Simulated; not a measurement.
Structures of Cu3Ni: which is lowest?

Plane-wave DFT with scalar-relativistic PAW potentials, cutoff 500 eV, Γ-centred meshes chosen by cell and gap, Gaussian smearing with energies taken to zero width. Every cell was relaxed (cell and atoms) in a run of its own, within the symmetry of its start. Functional: r2SCAN.

Relaxed structures (starts from databases or built by putting these elements on another compound's sites):
A. Pm-3m, 4 atoms in the computed cell, a = 3.544 Å; sites (symmetry × multiplicity) Cu 4/mm.m × 3, Ni m-3m × 1; start: built
B. Pmmn, 8 atoms in the computed cell, a = 4.113 Å, b = 5.030 Å, c = 4.310 Å; sites (symmetry × multiplicity) Cu m.. × 4 + mm2 × 2, Ni mm2 × 2; start: built

Rank them by energy. Could pressure change the order?

```csv
structure,group,E − E(lowest) (meV/atom),V (Å³/atom),gap on mesh (eV)
A,Pm-3m,0.0,11.13,0.00
B,Pmmn,9.0,11.15,0.00
```

A is lowest, 9 meV/atom under B. The two lowest differ in volume by under 3 %, too little for a first-order estimate of what pressure does to that pair (other pairs aren't weighed here); with rigid cells even 3 % in favour of the higher one would need about 4 GPa. Other structures may lie lower than all of these, and vibrations aren't counted.

Spin polarisation was left out, and a magnetic state may lie lower.

Time and hardware: of two timed runs behind this (r2SCAN cell relaxation; inputs of 4 to 8 atoms), the shorter needed 80 s of wall time and the longer 5.1 min, on 1 to 2 threads of virtual AMD Turin (Zen 5). Launch command of the longer: `dft run input.yaml --threads 2 --pin off --max-ram 5120MiB --backend cpu --events-out ev --progress --plain --runs-dir out`. The hosts were shared with other jobs. The program was a development build.
